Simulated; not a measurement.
## What is wrong with this input? (Al2O3)

Someone meant to compute Al2O3 with PBE, plane waves and PAW and wrote this input.

```yaml
crystal:
  lattice:
    - [2.3988000139, 1.3849478338, 4.4627087]
    - [-2.3988000139, 1.3849478338, 4.4627087]
    - [0.0, -2.7698956675, 4.4627087]
  atoms:
    - { symbol: Al, position: [0.0, 0.0, 0.0] }
    - { symbol: Al, position: [0.5, 0.5, 0.5] }
    - { symbol: Al, position: [0.60396229, 0.89202748, 0.27963853] }
    - { symbol: Al, position: [0.30680185, 0.30680185, 0.30680185] }
    - { symbol: O, position: [0.39603771, 0.10797252, 0.72036147] }
    - { symbol: O, position: [0.89202748, 0.27963853, 0.60396229] }
    - { symbol: O, position: [0.27963853, 0.60396229, 0.89202748] }
    - { symbol: O, position: [0.72036147, 0.39603771, 0.10797252] }
    - { symbol: O, position: [0.10797252, 0.72036147, 0.39603771] }
    - { symbol: O, position: [0.69319815, 0.69319815, 0.69319815] }
basis:
  ecutwfc: 420
kpoints:
  mp_grid: { grid: [6, 6, 6] }
hamiltonian:
  xc: pbe
scf:
  occupations: { method: gaussian, width: 0.1 }
  max_iter: 57
output:
  forces: true
  stress: true
  eigenvalues: true
```

Command:

```bash
dft run input.yaml --threads 2 --pin off --max-ram 5120MiB --backend cpu --events-out ev --progress --plain --runs-dir out
```

From the log (HF is the Harris–Foulkes energy, dr2 the density residual in eV):

```text
Pseudopotential: Al, paw, valence charge 3, recommended cutoff 420 eV (normal)
Pseudopotential: O, paw, valence charge 6, recommended cutoff 420 eV (normal)
Crystal: 10 atoms, lattice volume = 88.956 Å³
Basis set: ecut = 420 eV, 1725 PW (Γ), exchange–correlation on 72×72×72 points (8 copies of the dense FFT grid, shifted against one another)
Bands: 34, of which v1, the nominal top of the filled ones, is band 24 counted from 1 (23 counted from 0)
Symmetry: 1 space group operations
Space group: P1 (ITA 1), of the structure as read, at distance tolerance 4.5e-5 Å
k-points: 112 of 216 (time reversal used)
Initial density: superposition of atomic densities, corrected by the library's trained network
SCF iter   1: HF=-5539.986241 eV  Δρ=2.43e-2  dr2=7.27e-1
SCF iter   2: HF=-5539.926716 eV  Δρ=8.77e-3  dr2=1.33e-1
SCF iter   3: HF=-5539.910946 eV  Δρ=2.51e-3  dr2=1.06e-2
SCF iter   4: HF=-5539.909347 eV  Δρ=8.25e-4  dr2=6.45e-4
   ...
SCF iter   7: HF=-5539.909261 eV  Δρ=3.64e-5  dr2=1.35e-6
SCF iter   8: HF=-5539.909261 eV  Δρ=9.91e-6  dr2=1.35e-7
SCF iter   9: F=-5539.909261 eV  HF=-5539.909261 eV  Δρ=3.45e-6  dr2=1.11e-8
SCF 1 converged in 9 iterations: F = -5539.909261 eV  dr2 = 1.11e-8
SCF converged after 9 iterations
Free energy (F): -5539.909261 eV
E sigma→0 (E₀):  -5539.896491 eV
Entropy (-TS):   -0.025540 eV (-2.554 meV/atom)
Fermi energy:    9.766515 eV
--- Forces (eV/Å), atoms counted from 1 ---
  atom   1  Al     3.85413841     9.43338857     7.36722537
  atom   2  Al     4.73401515    -8.43349855    -7.08074105
  atom   3  Al     6.17015953    -2.90907314    -3.53331101
  atom   4  Al   -13.52742546     1.36850119     5.92644947
  atom   5  O     -1.83574962    -0.09204979    -0.21523325
  atom   6  O      1.31058461     0.25460653    -1.73224277
  atom   7  O     -2.03532322    -1.29101957    -1.91319936
  atom   8  O      2.55202104    -5.04743159     1.16532121
  atom   9  O      0.98300729     1.82796818     0.75400889
  atom  10  O     -2.20539920     4.88854426    -0.73832892
--- Stress (GPa, compression-positive) ---
       70.545319      -5.272214     -14.398286
       -5.272221      67.980075      38.692892
      -14.398274      38.692889      41.924720
  P = ⅓ Tr σ = 60.1500 GPa (601.500 kbar)
```

**Question.** The run converged, but its numbers aren't those of the intended crystal and state. Why?

**Answer.** The fault is two atoms' positions swapped. Two unlike atoms sit on each other's sites. The cure is the atoms on their own sites.

Fix (which also takes the smearing and iteration limit of the reference run):

```diff
 crystal:
   atoms:
-    - { symbol: Al, position: [0.60396229, 0.89202748, 0.27963853] }
+    - { symbol: Al, position: [0.69319815, 0.69319815, 0.69319815] }
-    - { symbol: O, position: [0.69319815, 0.69319815, 0.69319815] }
+    - { symbol: O, position: [0.60396229, 0.89202748, 0.27963853] }
 scf:
-  occupations: { method: gaussian, width: 0.1 }
-  max_iter: 57
+  occupations: { method: gaussian, width: 0.02 }
```

Result of the mended run: a gap on the mesh of 6.07 eV, a pressure of 8.02 GPa. The faulty run's energy lay 2.90 eV per atom higher.

The mended run took 7.8 s on 2 threads of Intel(R) Xeon(R) Processor @ 2.50GHz (Skylake/Cascade Lake), on a shared host, peak memory 0.43 GiB.

This form isn't the usual stable structure of the compound.